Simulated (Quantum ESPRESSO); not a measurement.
CaHI under changes of volume

One of the cells (24.697 Å³/atom); the others are scaled copies at fixed shape and fractional positions:

```
CELL_PARAMETERS angstrom
4.07100 0.00000 0.00000
0.00000 4.07100 0.00000
0.00000 0.00000 8.94100
ATOMIC_POSITIONS crystal
I 0.50000 0.00000 0.32500
I 0.00000 0.50000 0.67500
Ca 0.50000 0.00000 0.84000
Ca 0.00000 0.50000 0.16000
H 0.50000 0.50000 0.00000
H 0.00000 0.00000 0.00000
```

| Item | Value |
| --- | --- |
| Program | Quantum ESPRESSO 7.5 |
| Functional | LDA |
| Potentials or basis | GBRV 1.5 LDA |
| Cutoff | 612 eV |
| Density cutoff | 4898 eV |
| k mesh | 7 × 7 × 3 |
| Occupations | fermi-dirac, width 0.05 eV |
| Spin | no spin polarisation |

```csv
volume (Å³/atom),energy over the lowest point (meV/atom),pressure (GPa),gap on the mesh (eV)
23.215,0.00,-2.6,3.14
23.709,8.97,-3.2,3.16
24.203,19.66,-3.8,3.17
24.697,31.94,-4.2,3.17
25.191,45.61,-4.7,3.18
25.684,60.51,-5.0,3.18
26.178,?,?,?
```

What does the run at 26.178 Å³/atom give?

Energy over the lowest point 76.48 meV/atom; pressure -5.4 GPa; gap on the mesh 3.17 eV.

Worked out: A Birch-Murnaghan fit of order 3 (a polynomial in V^(-2/3)) to the other rows has no minimum within the range. It gives 76.57 meV/atom at 26.178 Å³/atom, against the run's 76.48, and -dE/dV = -5.4 GPa, against -5.4. A parabola through the other rows of the gap, of slope -0.219 eV per unit of ln V there, extrapolates to 3.18 eV, against the run's 3.17.

Energies are extrapolated to zero smearing.

Caveats: spin-orbit coupling is left out, which moves the levels of the heavy elements; an odd mesh through Γ misses points on the zone boundary, where band edges often lie.

Run times: 7 timed runs behind this (LDA single point; inputs of 6 atoms) took 36 to 45 s of wall time each (median 39 s), on 2 MPI ranks of AMD EPYC 7R43 (Zen 3). Launch command: `OMP_NUM_THREADS=1 mpirun -n 2 pw.x -nk 2 -in pw.in > pw.out`. The hosts were shared, so the times are rough.
